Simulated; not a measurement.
input.yaml

```yaml
crystal:
  lattice:
    - [1.9681591388, -5.0474891164, 0.0]
    - [1.9681591388, 5.0474891164, 0.0]
    - [0.0, 0.0, 5.6132322853]
  atoms:
    - { symbol: "Y", position: [0.6953281625, 0.3046718375, 0.75] }
    - { symbol: "Y", position: [0.3046718375, 0.6953281625, 0.25] }
    - { symbol: Al, position: [0.0, 0.0, 0.5] }
    - { symbol: Al, position: [0.0, 0.0, 0.0] }
    - { symbol: Si, position: [0.4010078921, 0.5989921079, 0.75] }
    - { symbol: Si, position: [0.5989921079, 0.4010078921, 0.25] }
basis:
  ecutwfc: 420
kpoints:
  mp_grid: { grid: [10, 10, 6] }
hamiltonian:
  xc: pbesol
scf:
  occupations: { method: gaussian, width: 0.1 }
output:
  forces: true
  stress: true
  eigenvalues: true
  write_density: true
  write_potential: true
  elf: true
  volumetric_format: npy
relax:
  adjacent_minimum: "off"
  f_tol: 0.01
  max_steps: 30
  cell: { stress_tol: 0.1, fix: [volume] }
```

Run as
```bash
dft run input.yaml --threads 1 --pin off --max-ram 2560MiB --backend cpu --events-out ev --progress --plain --runs-dir out
```

Method: DFT PBEsol, scalar-relativistic, plane waves, PAW.

Abridged output (iterations and final results):

```
SCF iter   1: F=—  HF=-9886.334488 eV  |F-HF|=—  |Δ(HF+E_count)|=         —  Δρ=2.58e-3  dr2=5.35e-3  ethr=1.77e-3  ⟨swp⟩=6.3  Hψ=15447  notcnv=0
SCF iter   2: F=—  HF=-9886.334089 eV  |F-HF|=—  |Δ(HF+E_count)|=   3.99e-4  Δρ=1.54e-3  dr2=2.02e-3  ethr=1.48e-5  ⟨swp⟩=1.6  Hψ=4285  notcnv=0
SCF iter   3: F=—  HF=-9886.333956 eV  |F-HF|=—  |Δ(HF+E_count)|=   1.33e-4  Δρ=1.60e-4  dr2=4.92e-5  ethr=5.60e-6  ⟨swp⟩=2.0  Hψ=3836  notcnv=0
SCF iter   4: F=—  HF=-9886.333945 eV  |F-HF|=—  |Δ(HF+E_count)|=   1.04e-5  Δρ=8.32e-5  dr2=1.29e-5  ethr=1.37e-7  ⟨swp⟩=2.0  Hψ=3400  notcnv=0
SCF iter   5: F=—  HF=-9886.333942 eV  |F-HF|=—  |Δ(HF+E_count)|=   2.81e-6  Δρ=8.65e-6  dr2=1.20e-7  ethr=3.57e-8  ⟨swp⟩=2.0  Hψ=3704  notcnv=0
SCF iter   6: F=-9886.333942 eV  HF=-9886.333942 eV  |F-HF|=1.74e-9  |Δ(HF+E_count)|=   1.68e-8  Δρ=2.13e-6  dr2=5.86e-9  ethr=2.78e-10  ⟨swp⟩=11.1  Hψ=18927  notcnv=0
SCF 1 converged in 6 iterations: F = -9886.333942 eV  dr2 = 5.86e-9
relax step   1: F+E_penalty+E_count = -9886.33394230 eV  Δ(F+E_penalty+E_count) = +0.000e0 eV  max|allowed force component| = 3.528e-2 eV/Å  Δτ_max = 0.0000 Å  P = +3.052 GPa  Ω = 111.527 Å³  fix = [volume]  reactions: volume +3.052 GPa (6 SCF iters, dr2 threshold 1.00e-7 eV, accepted)
Initial density: handed on by an earlier stage of this run
Initial wavefunctions: those handed on with the density
SCF iter   1: F=—  HF=-9886.334265 eV  |F-HF|=—  |Δ(HF+E_count)|=         —  Δρ=5.97e-4  dr2=1.07e-3  ethr=2.87e-6  ⟨swp⟩=2.0  Hψ=17009  notcnv=0
SCF iter   2: F=—  HF=-9886.334074 eV  |F-HF|=—  |Δ(HF+E_count)|=   1.91e-4  Δρ=3.32e-4  dr2=3.37e-4  ethr=2.87e-6  ⟨swp⟩=1.1  Hψ=2991  notcnv=0
SCF iter   3: F=—  HF=-9886.333966 eV  |F-HF|=—  |Δ(HF+E_count)|=   1.08e-4  Δρ=4.72e-5  dr2=7.43e-6  ethr=9.36e-7  ⟨swp⟩=2.0  Hψ=3899  notcnv=0
SCF iter   4: F=—  HF=-9886.333958 eV  |F-HF|=—  |Δ(HF+E_count)|=   7.65e-6  Δρ=1.23e-5  dr2=2.05e-7  ethr=2.06e-8  ⟨swp⟩=2.0  Hψ=3958  notcnv=0
SCF iter   5: F=-9886.333958 eV  HF=-9886.333958 eV  |F-HF|=1.58e-8  |Δ(HF+E_count)|=   4.49e-8  Δρ=2.84e-6  dr2=2.09e-8  ethr=2.16e-10  ⟨swp⟩=8.3  Hψ=17696  notcnv=0
SCF 2 converged in 5 iterations: F = -9886.333958 eV  dr2 = 2.09e-8
relax step   2: F+E_penalty+E_count = -9886.33395788 eV  Δ(F+E_penalty+E_count) = -1.559e-5 eV  max|allowed force component| = 3.979e-2 eV/Å  Δτ_max = 0.0119 Å  P = +3.015 GPa  Ω = 111.527 Å³  energy of the carried Pulay correction = +6.365e-18 eV  fix = [volume]  reactions: volume +3.015 GPa (5 SCF iters, dr2 threshold 7.78e-8 eV, accepted)
SCF iter   1: F=—  HF=-9886.334287 eV  |F-HF|=—  |Δ(HF+E_count)|=         —  Δρ=2.93e-4  dr2=2.88e-4  ethr=7.63e-7  ⟨swp⟩=2.1  Hψ=16689  notcnv=0
SCF iter   2: F=—  HF=-9886.334236 eV  |F-HF|=—  |Δ(HF+E_count)|=   5.08e-5  Δρ=1.63e-4  dr2=9.11e-5  ethr=7.63e-7  ⟨swp⟩=1.1  Hψ=2988  notcnv=0
SCF iter   3: F=—  HF=-9886.334203 eV  |F-HF|=—  |Δ(HF+E_count)|=   3.36e-5  Δρ=2.26e-5  dr2=1.71e-6  ethr=2.53e-7  ⟨swp⟩=2.0  Hψ=3905  notcnv=0
SCF iter   4: F=-9886.334202 eV  HF=-9886.334202 eV  |F-HF|=2.95e-8  |Δ(HF+E_count)|=   7.11e-7  Δρ=5.92e-6  dr2=5.29e-8  ethr=2.75e-10  ⟨swp⟩=6.5  Hψ=18427  notcnv=0
SCF 3 converged in 4 iterations: F = -9886.334202 eV  dr2 = 5.29e-8
relax step   3: F+E_penalty+E_count = -9886.33420209 eV  Δ(F+E_penalty+E_count) = -2.442e-4 eV  max|allowed force component| = 1.367e-3 eV/Å  Δτ_max = 0.0054 Å  P = +3.032 GPa  Ω = 111.527 Å³  fix = [volume]  reactions: volume +3.032 GPa (4 SCF iters, dr2 threshold 9.89e-8 eV, accepted)
Initial wavefunctions: pseudopotential atomic-orbital guess (no wavefunctions were taken with the density)
SCF iter   1: F=—  HF=-9886.334206 eV  |F-HF|=—  |Δ(HF+E_count)|=         —  Δρ=6.16e-6  dr2=5.34e-8  ethr=2.16e-7  ⟨swp⟩=2.9  Hψ=22512  notcnv=0
SCF iter   2: F=—  HF=-9886.334201 eV  |F-HF|=—  |Δ(HF+E_count)|=   4.87e-6  Δρ=3.59e-6  dr2=1.72e-8  ethr=1.48e-10  ⟨swp⟩=2.1  Hψ=4848  notcnv=0
SCF iter   3: F=—  HF=-9886.334201 eV  |F-HF|=—  |Δ(HF+E_count)|=   3.21e-9  Δρ=5.53e-7  dr2=4.17e-10  ethr=4.78e-11  ⟨swp⟩=2.1  Hψ=3870  notcnv=0
SCF iter   4: F=-9886.334201 eV  HF=-9886.334201 eV  |F-HF|=3.09e-11  |Δ(HF+E_count)|=  1.64e-11  Δρ=1.70e-7  dr2=5.88e-11  ethr=1.00e-12  ⟨swp⟩=7.1  Hψ=14926  notcnv=0
SCF 4 converged in 4 iterations: F = -9886.334201 eV  dr2 = 5.88e-11
SCF converged after 4 iterations
Free energy (F): -9886.334201 eV
Harris-Foulkes:  -9886.334201 eV  (|F-HF|=3.09e-11)
Internal energy: -9886.323962 eV  (E = F + TS)
E sigma→0 (E₀):  -9886.329081 eV
Entropy (-TS):   -0.010239 eV (-1.707 meV/atom)
Fermi energy:    10.488793 eV
--- Per-component energies (eV) ---
  E_band       = -133.580875
  E_kinetic    = 746.966295
  E_local      = -1238.466798  (includes V_loc(G=0)·N_el)
  E_nonlocal   = 175.935059
  E_hartree    = 430.044335
  E_xc         = -537.720586
  E_vxc        = -556.422251  (∫ρ·V_xc dr)
  E_paw        = -7454.572639  (= ΣΔE_a)
  E_vpaw       = -121.681890  (= ΣTr[D̂ρ^β])
  E_aug_tail   = 0.000012  (compensation charges beyond the density's cutoff)
  E_ewald      = -2008.908584
  E_core_change = 0.398945  (= ΣΔE_core)
  E_smearing   = -0.010239  (= −TS)
--- Forces (eV/Å), atoms counted from 1 ---
  atom   1  Y      0.00000000    -0.00010871     0.00000000
  atom   2  Y      0.00000000     0.00010871     0.00000000
  atom   3  Al     0.00000000     0.00000000     0.00000000
  atom   4  Al     0.00000000     0.00000000     0.00000000
  atom   5  Si     0.00000000    -0.00145696     0.00000000
  atom   6  Si     0.00000000     0.00145696     0.00000000
--- Stress (GPa, compression-positive) ---
        3.022996       0.000000       0.000000
        0.000000       3.036176       0.000000
        0.000000       0.000000       3.035653
  P = ⅓ Tr σ = 3.0316 GPa (30.316 kbar)
--- Band table (eV; the first three rows and the last of 124) ---
  k-point 0: bands = ["-31.4044", "-31.3578", "-11.7028", "-11.5835", "-11.5768", "-11.4816", "-11.3368", "-11.3243", "-0.2647", "2.4404", "5.3059", "7.0988", "7.6200", "8.0831", "8.5556", "8.6758", "9.3451", "9.7222", "11.4124", "11.6159", "12.3738", "12.6970", "13.5695", "13.8422"]
  k-point 1: bands = ["-31.4013", "-31.3609", "-11.6959", "-11.5848", "-11.5665", "-11.4720", "-11.3466", "-11.3443", "-0.1337", "2.1405", "5.5598", "7.2318", "7.6895", "8.1845", "8.2604", "8.6187", "9.4046", "9.7291", "11.2857", "11.7856", "12.5094", "12.6208", "13.1848", "13.4813"]
  k-point 2: bands = ["-31.3928", "-31.3694", "-11.6740", "-11.6077", "-11.5218", "-11.4458", "-11.3959", "-11.3734", "0.2419", "1.4956", "6.1173", "7.4735", "7.5981", "7.9065", "8.3710", "8.8144", "8.9805", "9.9545", "11.2639", "11.7294", "12.2706", "12.5759", "12.6102", "13.7886"]
  k-point 123: bands = ["-31.3808", "-31.3808", "-11.6746", "-11.6746", "-11.4476", "-11.4476", "-11.4111", "-11.4111", "1.3703", "1.3703", "5.0841", "5.0841", "8.6905", "8.6905", "8.9034", "8.9034", "9.9423", "9.9423", "11.6424", "11.6424", "11.7914", "11.7914", "13.0650", "13.0650"]
--- Relaxed structure (3 steps of the walk, 3 accepted, 1 SCFs on fresh bases) ---
  F+E_penalty+E_count = -9886.33420106 eV   max|allowed force component| = 1.457e-3 eV/Å   (the final SCF, on the basis selected at the relaxed cell)
  cell:  # Å, volume = 111.5266 Å³
    - [1.97008133, -5.04344316, 0.0]
    - [1.97008133, 5.04344316, 0.0]
    - [0.0, 0.0, 5.61225413]
  atoms:
    - { symbol: Y, position: [0.69597107, 0.30402892, 0.74999999] }
    - { symbol: Y, position: [0.30402892, 0.69597107, 0.25] }
    - { symbol: Al, position: [0.0, 0.0, 0.5] }
    - { symbol: Al, position: [0.0, 0.0, 0.0] }
    - { symbol: Si, position: [0.40132429, 0.59867570, 0.74999999] }
    - { symbol: Si, position: [0.59867570, 0.40132429, 0.25] }
```

The relaxation met its thresholds.

Time: 93 s on 1 thread of Arm Neoverse V1, on a shared host, peak memory 0.58 GiB.